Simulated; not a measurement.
**Cd2TeSe: how the settings move a single-point run**

Aim: see which settings change the result for Cd2TeSe, by how much, and at what cost.

Computed with an electronic-structure code (reference: DFT, HSE06, plane waves, PAW, unless a step's input says otherwise).

## Step 1: Starting point

It takes space group P3m1 (No. 156, trigonal). Conventional cell: a = 4.487 Å, b = 4.487 Å, c = 7.339 Å, α = 90.00°, β = 90.00°, γ = 120.00°. Cd (site symmetry 3m) is surrounded by 1 Se at 2.66 Å and 3 Te at 2.80 Å. Around Cd (site symmetry 3m) lie 3 Se at 2.71 Å and 1 Te at 2.84 Å. Around Te (site symmetry 3m) lie 4 Cd at 2.80 to 2.84 Å. Around Se (site symmetry 3m) lie 4 Cd at 2.66 to 2.71 Å.

Coordinates:

```
Cd Te Se
1.0
     4.48741    0.00000    0.00000
    -2.24371    3.88621    0.00000
     0.00000    0.00000    7.33920
Cd Te Se
2 1 1
Cartesian
  2.2437 1.2954 3.5489
  0.0000 0.0000 0.1108
  0.0000 0.0000 4.6075
  2.2437 1.2954 0.8921
```

## Step 2: Baseline

input.yaml reads:

```yaml
crystal:
  lattice:
    - [4.48741375, 0.0, 0.0]
    - [-2.243706875, 3.8862143047, 0.0]
    - [0.0, 0.0, 7.3391998987]
  atoms:
    - { symbol: Cd, position: [0.6666666667, 0.3333333333, 0.4835517933] }
    - { symbol: Cd, position: [0.0, 0.0, 0.015103745] }
    - { symbol: Te, position: [0.0, 0.0, 0.6277962962] }
    - { symbol: Se, position: [0.6666666667, 0.3333333333, 0.1215491656] }
kpoints:
  mp_grid: { grid: [6, 6, 2] }
hamiltonian:
  xc: hse06
scf:
  occupations: { method: fixed }
  n_extra_bands: 5
output:
  forces: true
  stress: true
  eigenvalues: true
```

The run is started by

```sh
dft run input.yaml --threads 4 --pin off --max-ram 4608MiB --backend cpu --events-out ev --progress --plain --runs-dir out
```

## Step 3: Variant: xc pbesol, accuracy low

input.yaml: that of step 2 with these lines changed.

```diff
@@ -13,3 +13,3 @@
 hamiltonian:
-  xc: hse06
+  xc: pbesol
 scf:
@@ -21 +21,2 @@
   eigenvalues: true
+accuracy: low
```

## Step 4: Changed: mp_grid.shift [0.5, 0.5, 0.5]

input.yaml: that of step 2 with these lines changed.

```diff
@@ -11,3 +11,3 @@
 kpoints:
-  mp_grid: { grid: [6, 6, 2] }
+  mp_grid: { grid: [6, 6, 2], shift: [0.5, 0.5, 0.5] }
 hamiltonian:
```

**Question.** What will these runs give? Wanted: for each run, ending; energy change; pressure; gap; force.

As calculated:

| run | ending | energy change | pressure (GPa) | gap (eV) | force (eV/Å) | cycles | time |
| --- | --- | --- | --- | --- | --- | --- | --- |
| reference | converged | 0 | 0.1 | 1.04 | 0.02 | 17 | 85 s |
| 1: xc pbesol, accuracy low | converged | not comparable | -1.3 | 0.10 | 0.03 | 8 | 3.7 s |
| 2: mp_grid.shift [0.5, 0.5, 0.5] | converged | -1.1 meV/atom | 0.2 | 2.30 | 0.02 | 15 | 2.1 min |

Residual by cycle in the longest SCF loop of each run; runs are numbered as in the table. The quantity is the density residual dr2, in eV.

| cycle | reference | run 1 | run 2 |
| --- | --- | --- | --- |
| 1 | 0.0347 | 0.0258 | 0.0347 |
| 2 | 0.00417 | 0.00505 | 0.00422 |
| 3 | 0.00187 | 5.3e-4 | 0.00189 |
| 4 | 1.8e-4 | 7.1e-5 | 1.9e-4 |
| 5 | 4.3e-5 | 1.2e-5 | 4.8e-5 |
| 6 | 4.5e-6 | 1.5e-6 | 6.9e-6 |
| 7 | - | 1.8e-7 | - |
| 8 | - | 2.0e-8 | - |

**Reading.** «mp_grid.shift [0.5, 0.5, 0.5]» moves the energy by -1.1 meV/atom. The pressure spans -1.3 to 0.2 GPa over the reference and the converged variants. The gap spans 0.10 to 2.30 eV over the reference and the converged variants (gaps read on unlike meshes, which can miss the band edges). Of the variants the dearest is «mp_grid.shift [0.5, 0.5, 0.5]» (2.1 min), the cheapest «xc pbesol, accuracy low» (3.7 s), on a shared host. The gap of the reference lacks spin-orbit coupling, though the cell holds Te.

Run times: 3 timed runs behind this (inputs of 4 atoms) needed 3.7 s to 2.1 min of wall time each, on 4 threads of Arm Neoverse N1. For example: HSE06 single point, 85 s. The machines were shared, and the program was a development build.
